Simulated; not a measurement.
## CsCdF3: a fit and a missing row

CsCdF3, Pm-3m, a = 4.553 Å. The structure is a Materials Project entry; whether it is the stable form wasn't checked. The program: PBE, PAW, 420 eV, Γ-centred 6×6×6 mesh on 5 atoms, Gaussian smearing 0.02 eV; no spin polarisation. Symmetry fixes shape and atoms, so the cell is only scaled; pressure is positive in compression.

```
V (Å³/atom) P (GPa)
     16.613     9.34
     17.179     6.35
     17.746     3.86
     18.312     1.78
     18.879     0.03
     19.445        ?
     20.011    -2.65
     20.766    -3.97
```

Problem. Take V0 = 18.879 Å³/atom, count pressures from its P0 = 0.03 GPa, fit the third-order Birch–Murnaghan form to the other rows, and predict the missing pressure.

Solution. With the Eulerian strain f = ½[(V0/V)^(2/3) − 1] and y = (P − P0)/[3f(1 + 2f)^(5/2)], the form is the line y = B0 + 1.5 B0 (B0′ − 4) f. Rows (f, y): 0.04449, 56.4; 0.03246, 55.5; 0.02106, 54.7; 0.01027, 54.0; -0.01904, 51.7; -0.03077, 50.8. Means f = 0.009745, y = 53.850; Σ(Δf)² = 0.004322, ΣΔfΔy = 0.3212; the slope is their ratio. y = 53.13 + 74.33 f GPa, so B0 = 53.1 GPa and B0′ = 4 + 2 × (74.33)/(3 × 53.13) = 4.93. At V = 19.445, f = -0.00975, y = 52.41 and P = -1.43 GPa. The run gave -1.43 GPa, the same to the digits shown.

Symmetry holds off the tilts and polar distortions that many cubic perovskites undergo.

Wall times with 5 atoms in the input, where recorded: PBE single point (7 runs), 2.7 to 4.3 s each; PBE cell relaxation, 22 s. They ran on one thread of Intel Xeon Platinum 8488C (Sapphire Rapids). This isn't a like-for-like benchmark. The hosts were shared, so the times are rough. The program was a development build.
